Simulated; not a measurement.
The cell is COD entry 1510853, as deposited and not checked against the literature; nothing was relaxed.

An input for YB$_{2}$ and the output that it gave: DFT, PBE, all-electron LAPW, scalar-relativistic.

Command: `dft run input.yaml --threads 1 --pin off --max-ram 4096MiB --backend cpu --events-out ev --progress --plain --runs-dir out` The run took 25 s on 1 thread of Arm Neoverse V1, on a shared host, peak memory 0.36 GiB.

```yaml
crystal:
  lattice:
    - [3.3041995067, 0.0, 0.0]
    - [-1.6520997534, 2.861520712, 0.0]
    - [0.0, 0.0, 3.8465]
  atoms:
    - { symbol: "Y", position: [0.0, 0.0, 0.0] }
    - { symbol: B, position: [0.3333333333, 0.6666666667, 0.5] }
    - { symbol: B, position: [0.6666666667, 0.3333333333, 0.5] }
kpoints:
  mp_grid: { grid: [11, 11, 9] }
  band_path:
    path:
      - [0.0, 0.0, 0.0]
      - [0.5, 0.0, 0.0]
      - [0.3333333333, 0.3333333333, 0.0]
      - [0.0, 0.0, 0.0]
      - [0.0, 0.0, 0.5]
      - [0.5, 0.0, 0.5]
      - [0.3333333333, 0.3333333333, 0.5]
      - [0.0, 0.0, 0.5]
      - [0.5, 0.0, 0.5]
    npoints: 14
scf:
  occupations: { method: fermi_dirac, width: 0.03 }
hamiltonian:
  xc: pbe
  pseudopotentials: { kind: all_electron, lapw: { basis_error: 0.001 } }
output:
  forces: true
  stress: true
  eigenvalues: true
  populations: true
  dos: { projected: true, de: 0.2, e_range: [-14, 8] }
```

The log:

```
Y: projections on atomic orbitals take those of the free atom 1s2 2s2 2p6 3s2 3p6 3d10 4s2 4p6 4d1 5s2, of charge +0.00 (hamiltonian.pseudopotentials.projection_atoms)
B: projections on atomic orbitals take those of the free atom 1s2 2s2 2p1, of charge +0.00 (hamiltonian.pseudopotentials.projection_atoms)
LAPW: plane waves up to 8.221 Å⁻¹, error target 1.0e-3 eV per atom; small_component_spin mean_spin; B in spheres of 0.954 Å, 5 of its electrons in bands, Dirac shells []; Y in spheres of 1.280 Å, 29 of its electrons in bands, Dirac shells []
Engine: dft
Pseudopotentials: kind: all_electron
Pseudopotential: Y, LAPW, valence charge 29, Koelling and Harmon's equation, gaussian nucleus
Pseudopotential: B, LAPW, valence charge 5, Koelling and Harmon's equation, gaussian nucleus
Functional definition: PBE
  parameter kappa = 0.804
  parameter beta = 0.06672455060314922
  exchange = pbe_x(kappa = kappa, mu = beta*pi^2/3)
  correlation = pbe_c(beta = beta)
Crystal: 3 atoms, lattice volume = 36.369 Å³
Basis set: ecut = 257.4770728859076 eV, 353 PW (Γ), exchange–correlation at level 2
Bands: 24, of which v1, the nominal top of the filled ones, is band 20 counted from 1 (19 counted from 0)
Symmetry: 24 space group operations
Space group: P6/mmm (ITA 191), of the structure as read, at distance tolerance 3.3e-5 Å
k-points: 80 of 1089
Non-local potential: Y, projectors of the file, none
Non-local potential: B, projectors of the file, none
Initial density: superposition of atomic densities (chi_scale 0.1, normalization cell, long waves kept (reshape's long-wave potential 0.00 eV rms))
Initial wavefunctions: plane waves of lowest kinetic energy (no species holds an atomic orbital)
Functional: x = pbe(κ = 0.804, μ = 0.2195149727645171), c = pbe(β = 0.06672455060314922)
iter 1 solved again at ethr=6.96e-3 eV; its pass at ethr=1.00e-1 eV (dr2=2.71e0 eV) is discarded
SCF iter   1: F=—  HF=-93474.340893 eV  |F-HF|=—  |Δ(HF+E_count)|=         —  Δρ=5.78e-2  dr2=2.72e0  ethr=6.96e-3  ⟨swp⟩=2.0  Hψ=12531  notcnv=0
preconditioner: auto → Kerker (q_TF=auto, 2.760 Å⁻¹)  [metal: Δε(μ)=0.029 eV  Ē_g=15.571 eV  σ=0.030 eV  W_gap=0.24  n_scr=20 (ndim 8)  ℏωp=23.8 eV  f_vac=0.000  D(μ)=1.08/eV (n_scr^D=8)]
SCF iter   2: F=—  HF=-93473.709752 eV  |F-HF|=—  |Δ(HF+E_count)|=   6.31e-1  Δρ=3.47e-2  dr2=9.99e-1  ethr=6.96e-3  ⟨swp⟩=2.1  Hψ=5049  notcnv=0
iter 3 solved again at ethr=2.43e-4 eV; its pass at ethr=2.56e-3 eV (dr2=9.48e-2 eV) is discarded
SCF iter   3: F=—  HF=-93473.449860 eV  |F-HF|=—  |Δ(HF+E_count)|=   2.60e-1  Δρ=1.05e-2  dr2=9.43e-2  ethr=2.43e-4  ⟨swp⟩=2.0  Hψ=9678  notcnv=0
SCF iter   4: F=—  HF=-93473.435862 eV  |F-HF|=—  |Δ(HF+E_count)|=         —  Δρ=1.59e-3  dr2=7.90e-4  ethr=2.42e-4  ⟨swp⟩=3.0  Hψ=5871  notcnv=0  defer=1
the basis was enlarged: its passes take 24.7 KiB over the memory plan, 1 of 1 planned eigensolver slots
SCF iter   5: F=—  HF=-93473.433510 eV  |F-HF|=—  |Δ(HF+E_count)|=   2.35e-3  Δρ=1.09e-3  dr2=6.05e-4  ethr=2.02e-6  ⟨swp⟩=2.7  Hψ=5460  notcnv=0
SCF iter   6: F=—  HF=-93473.433485 eV  |F-HF|=—  |Δ(HF+E_count)|=   2.51e-5  Δρ=3.58e-4  dr2=5.12e-5  ethr=1.55e-6  ⟨swp⟩=2.0  Hψ=5241  notcnv=0
SCF iter   7: F=—  HF=-93473.433486 eV  |F-HF|=—  |Δ(HF+E_count)|=   1.72e-6  Δρ=6.65e-5  dr2=1.37e-6  ethr=1.31e-7  ⟨swp⟩=2.0  Hψ=5239  notcnv=0
SCF iter   8: F=—  HF=-93473.433487 eV  |F-HF|=—  |Δ(HF+E_count)|=   8.47e-7  Δρ=1.73e-5  dr2=1.32e-7  ethr=3.52e-9  ⟨swp⟩=3.0  Hψ=5531  notcnv=0
SCF iter   9: F=-93473.433487 eV  HF=-93473.433487 eV  |F-HF|=3.43e-9  |Δ(HF+E_count)|=   3.14e-9  Δρ=3.68e-6  dr2=6.16e-9  ethr=3.39e-10  ⟨swp⟩=3.0  Hψ=5544  notcnv=0
SCF 1 converged in 9 iterations: F = -93473.433487 eV  dr2 = 6.16e-9
NSCF: frozen V_eff on 113 k-points
SCF converged after 9 iterations
Free energy (F): -93473.433487 eV
Harris-Foulkes:  -93473.433487 eV  (|F-HF|=3.43e-9)
Internal energy: -93473.430548 eV  (E = F + TS)
E sigma→0 (E₀):  -93473.432017 eV
Entropy (-TS):   -0.002940 eV (-0.980 meV/atom)
Fermi energy:    13.430888 eV
--- Per-component energies (eV) ---
  E_band       = -4247.346165
  E_kinetic    = 96346.962757
  E_xc         = -3208.278865
  E_electrostatic = -186612.114439  (all electrons and nuclei)
  E_smearing   = -0.002940  (= −TS)
  E_closure    = 0.000000  (closes the sum)
  E_atoms      = -93453.706023  (free atoms, spherical and without spin; not in F)
  Σ components = -93473.433487   (vs F -93473.433487, Δ=0.00e0)
  Basis errors (estimates in eV, not in F): energy 5.3e-4 per atom: plane waves 4.9e-4 (2.8e-4 summed), levels above the bands 2.1e-78, relativity 1.4e-8, radial functions 4.5e-5, core shells 4.2e-12; eigenvalues (radial functions only) 4.2e-6; not estimated: angular momenta, meshes, grids; target (lapw.basis_error) 1.0e-3; muffin-tin radii B 0.954 Å, Y 1.280 Å
--- Forces (eV/Å), atoms counted from 1 ---
  atom   1  Y      0.00000000     0.00000000     0.00000000
  atom   2  B     -0.00000000     0.00000000     0.00000000
  atom   3  B      0.00000000     0.00000000     0.00000000
  max |Σ_I F_I| component: 9.25e-18 eV/Å
--- Stress (GPa, compression-positive) ---
       -0.790907       0.000000       0.000000
        0.000000      -0.790907       0.000000
        0.000000       0.000000       0.616322
  P = ⅓ Tr σ = -0.3218 GPa (-3.218 kbar)
--- Band table (eV; the first three rows and the last of 80) ---
  k-point 0: bands = ["-348.0844", "-265.8010", "-265.7885", "-265.7885", "-159.1273", "-159.1219", "-130.4106", "-130.4025", "-130.4025", "-130.3960", "-130.3960", "-27.6870", "-7.8242", "-7.3124", "-7.3124", "2.7564", "12.2041", "12.7002", "12.7002", "12.8171", "18.5976", "18.8172", "18.8172", "19.1829"]
  k-point 1: bands = ["-348.0844", "-265.8010", "-265.7885", "-265.7885", "-159.1273", "-159.1219", "-130.4106", "-130.4025", "-130.4025", "-130.3960", "-130.3960", "-27.6855", "-7.8653", "-7.3102", "-7.3102", "2.9129", "11.3110", "12.7855", "12.7855", "13.6861", "18.0922", "18.0922", "18.5250", "18.5250"]
  k-point 2: bands = ["-348.0844", "-265.8010", "-265.7885", "-265.7885", "-159.1273", "-159.1219", "-130.4106", "-130.4025", "-130.4025", "-130.3960", "-130.3960", "-27.6816", "-7.9667", "-7.3046", "-7.3046", "3.3393", "10.1887", "13.0289", "13.0289", "14.7749", "17.1269", "17.1269", "17.8191", "17.8191"]
  k-point 79: bands = ["-348.0844", "-265.8010", "-265.7885", "-265.7885", "-159.1249", "-159.1243", "-130.4106", "-130.4025", "-130.4025", "-130.3959", "-130.3959", "-27.5318", "-8.0931", "-7.8945", "-7.8150", "6.1735", "6.9500", "10.1386", "12.4393", "12.6413", "19.3209", "20.4027", "20.4647", "21.1418"]
--- Löwdin populations: 3 sites ---
  site symbol       q [e]
     0      Y     38.2986
     1      B      5.3413
     2      B      5.3413
  spilling = 0.000383 (of n_electrons = 49.000000)
```

Spin polarisation is left out, and whether a magnetic state lies lower isn't shown here.
